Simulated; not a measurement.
Runs of the program on Al2O3. The structure is monoclinic, space group C2/c (No. 15). The conventional cell has a = 8.867 Å, b = 5.740 Å, c = 5.146 Å, α = 90.00°, β = 115.17°, γ = 90.00°. Around Al (site symmetry 1) lie 5 O at 1.78 to 2.02 Å. O (site symmetry 1) has 3 Al at 1.78 to 1.89 Å as nearest neighbours. Around O (site symmetry 2) lie 4 Al at 1.88 to 2.02 Å. The cell comes from a database or a generator and needn't be the stable form of this composition.

| task | level | cell | k mesh | cutoff (eV) | mesh quality | gap on the mesh (eV) | pressure (GPa) | relaxed volume (Å³/atom) | largest force (eV/Å) |
| --- | --- | --- | --- | --- | --- | --- | --- | --- | --- |
| single point | PBE | as given | 6 × 6 × 6 | 300 | not flagged | 4.54 | 0.6 | - | 0.11 |
| relaxation of cell and atoms | LDA | relaxed | 6 × 6 × 6 | 420 | not flagged | (c) | 0.0 | (b) | - |
| single point | PBE | as given | 3 × 3 × 3 | 420 | coarse | 4.60 | 0.7 | - | 0.05 |
| relaxation of cell and atoms | r2SCAN | relaxed | 6 × 6 × 6 | 500 | not flagged | 5.44 | 0.0 | (a) | - |

Alike in all rows: potentials or basis built-in PAW; no spin polarisation; smearing fermi-dirac 0.05 eV.

Q: Estimate the missing entries.

A: (a) 11.56; (b) 11.34; (c) 4.71.

Caveats: some runs use coarse meshes; the plane-wave basis is chosen anew once the cell has moved, so the energies of steps on either side of that aren't comparable (some runs); the PAW data sets come from PBE, with cores solved anew for the run's functional, which leaves a small shift of forces and pressure (some runs); the pressure holds a Pulay correction of +21.7 GPa for the finite cutoff (some runs); the cutoff lies under the one recommended for these potentials (some runs); odd divisions of the mesh miss points on the zone boundary, where band edges often lie, so the gap on the mesh can be too wide (some runs).

A k mesh can miss the band edges.

Wall times with 10 atoms in the input: PBE single point (2 runs), 0.95 to 3 s each; LDA cell relaxation, 51 s; r2SCAN cell relaxation, 87 s. They ran on 4 threads of Arm Neoverse V1. Launch command: `dft run input.yaml --threads 4 --pin off --max-ram 11264MiB --backend cpu --events-out ev --progress --plain --runs-dir out`. The times give a sense of scale, and aren't a controlled comparison. The hosts were shared, so the times are rough. The program was a development build.
